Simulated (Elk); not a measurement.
## Turning relativity up and down in LaAs

```xyz
2
Lattice="0.0000 3.0755 3.0755 3.0755 0.0000 3.0755 3.0755 3.0755 0.0000" Properties=species:S:1:pos:R:3 pbc="T T T"
La    3.0755    3.0755    3.0755
As    0.0000    0.0000    0.0000
```

The cell is entry 1527913 of the Crystallography Open Database, unrelaxed.

All numbers are PBEsol results (with spin–orbit coupling) from Elk 11.2.3 (with local patches), with a Γ-centred 9×9×9 k mesh, Fermi–Dirac smearing of 0.054 eV, R·Kmax = 7.5, lmax = 8, sphere radii La 2.97, As 2.54 bohr, no spin polarisation. Methods: all-electron APW+lo with Dirac cores.

Elk adds spin–orbit coupling in a second variation, which leaves splittings of heavy p states low (gaps of thallium halides came out 0.2 eV above those of Dirac's equation). Elk's basis wasn't converged run by run.

The speed of light is multiplied by the factor in the first column at a fixed cell: 100 is the non-relativistic limit, and factors under 1 make relativity stronger than in nature. Core levels are depths below the Fermi level (valence top where gapped).

```
c/c0  gap (eV)  La 4s (eV)  La 4p splitting (eV)  sphere electrons − Z, La
0.85      0.00       268.3                     ?                    -2.135
   1      0.00       258.4                 17.15                    -2.112
 1.5      0.00       245.3                  7.12                         ?
 100      0.09       235.4                  0.00                         ?
```

Task: Fill in "La 4p splitting (eV)" for the row "0.85".

Result: 24.96.

Task: Give the missing entry: row "100", column "sphere electrons − Z, La".

Result: -2.019.

Task: Fill in "sphere electrons − Z, La" for the row "1.5".

Result: -2.068.

Task: One more run gave gap (eV) = 0.00, La 4s (eV) = 241.0, La 4p splitting (eV) = 3.91, sphere electrons − Z, La = -2.048. By which factor was the speed of light scaled?

Result: 2. The s level of the table deepens steadily as c falls, which places it among the rows.

Task: How does the La 4p splitting scale with c?

Result: From c/c0 = 0.85 to 1.5 it falls from 24.96 to 7.12 eV, a power of c^-2.21. First-order theory gives c^−2; the excess comes from higher orders in (Z/c)², which pull the p1/2 state in.

Timing: 5 timed runs behind this (inputs of 2 atoms) took 2.5 to 4.1 min of wall time each (median 3.6 min), on one thread of Intel Xeon Platinum 8488C (Sapphire Rapids). Launch command: `OMP_NUM_THREADS=1 elk`. The hosts were shared, so the times are rough.
